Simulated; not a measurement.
**Mg$_{2}$Sn: frozen-core PAW against all-electron methods**

```
Mg Sn
1.0
     0.00000    3.44709    3.37950
     3.44709    0.00000    3.37950
     3.44709    3.44709    0.00000
Mg Sn
2 1
Direct
  0.25000 0.25000 0.25000
  0.75000 0.75000 0.75000
  0.00000 0.00000 0.00000
```

Atom numbers follow the list: Mg1, Mg2, Sn3.

The cell is COD entry 1537878, as deposited and not checked against the literature; nothing was relaxed. The listed cell was then made from it by scaling, straining or moving an atom.

No spin–orbit coupling, which matters for the heavy atoms here.

All numbers are computed: DFT, LDA, PAW with the program's default frozen-core files, scalar-relativistic; DFT, LDA, all-electron PAW with datasets made for the crystal, scalar-relativistic; DFT, LDA, all-electron LAPW, scalar-relativistic.

For PAW: a Γ-centred 11×11×11 k mesh, Fermi–Dirac smearing of 0.08 eV, cutoff 420 eV, no spin polarisation; the PAW files were made with PBE, and the program remakes their frozen cores for this functional. The crystal-made all-electron datasets (AE datasets) take a cutoff of 240 eV at this cell. LAPW targets a basis error of 0.5 meV/atom. The runs share mesh, smearing and spin set-up. Plane-wave (PAW) pressures include the program's estimate of the Pulay term.

Stress and pressure are positive in compression.

The change that made this cell: equal xx and yy strain of +2 %.

No spin–orbit coupling: at heavy atoms the gradients can be off by tens of per cent for that reason.

In a metal, gradients converge slowly with the k mesh: the values move by tens of per cent from one mesh to another, at times in sign, so only the comparison on one mesh counts.

| quantity | PAW | AE datasets | LAPW |
| --- | --- | --- | --- |
| pressure (GPa) | -3.20 | -3.18 | -3.18 |
| stress xx (GPa) | -3.48 | -3.46 | -3.46 |
| stress zz (GPa) | -2.64 | -2.63 | -2.63 |
| largest principal field gradient Vzz at Sn3 (10²¹ V/m²) | -0.78 | -0.78 | – |

PAW's pressure differs from the LAPW value by -0.02 GPa. Datasets made for the crystal and LAPW share parts of one code, so their agreement isn't an independent check.

Time and hardware: 3 timed runs behind this (inputs of 3 atoms) took 13 to 48 s of wall time each, on one thread of Arm Neoverse V1. Launch command: `dft run input.yaml --threads 1 --pin off --max-ram 4096MiB --backend cpu --events-out ev --progress --plain --runs-dir out`. The hosts were shared, so the times are rough. The program was a development build.
